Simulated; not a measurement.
Input and command of a calculation (plane waves; scalar-relativistic PAW potentials unless the input names others):

```yaml
crystal:
  lattice:
    - [5.7665765324, 0.0, 0.0]
    - [0.0, 6.272974637, 0.0]
    - [0.0, 0.0, 2.9980981797]
  atoms:
    - { symbol: Ge, position: [0.1692850791, 0.6276623225, 0.0] }
    - { symbol: Ge, position: [0.8307149209, 0.3723376775, 0.0] }
    - { symbol: Ge, position: [0.3307149209, 0.1276623225, 0.5] }
    - { symbol: Ge, position: [0.6692850791, 0.8723376775, 0.5] }
    - { symbol: Pt, position: [0.0, 0.0, 0.0] }
    - { symbol: Pt, position: [0.5, 0.5, 0.5] }
basis:
  ecutwfc: 420
kpoints:
  mp_grid: { grid: [8, 8, 16] }
hamiltonian:
  xc: pbe
scf:
  occupations: { method: gaussian, width: 0.15 }
  max_iter: 75
output:
  forces: true
  eigenvalues: true
  stresss: true
```

```bash
dft run input.yaml --threads 1 --pin off --max-ram 2560MiB --backend cpu --events-out ev --progress --plain --runs-dir out
```

What is wrong with this input?

The program refuses it, because of a misspelt key (the key output.stress typed as stresss). With the key spelt rightly it is accepted.

Abridged log:
```
Error: YAML parse error: error: line 25 column 3: unknown field `stresss`, expected one of write_density, write_potential, write_potential_components, volumetric_format, write_bands, fatbands, populations, hubbard, elf, band_densities, bader, dos, optics, efg, charged_corrections, wannier, polarization, topological_invariants, transmission, current_voltage, crpa, pair_interaction, rpa_energy, embedding, core_levels, xc_energy_on_converged_density, boltztrap, local_orbitals, orbitals, eigenstates, states_by_energy, atomic_orbital_hamiltonian, active_space, given_orbital_levels, support_matrices ...
  --> <input>:25:3
   |
23 |   forces: true
24 |   eigenvalues: true
25 |   stresss: true
   |   ^ unknown field `stresss`, expected one of write_density, write_potential, write_potential_components, volumetric_format, write_bands, fatbands, populations, hubbard, elf, band_densities, bader, dos, optics, efg, charged_corrections, wannier, polarization, topological_invariants, transmission, current_voltage, crpa, pair_interaction, rpa_energy, embedding, core_levels, xc_energy_on_converged_density, boltztrap, local_orbitals, orbitals, eigenstates, states_by_energy, atomic_orbital_hamiltonian, active_space, given_orbital_levels, support_matrices, forces, stress, cutoff_correction, eige ...
```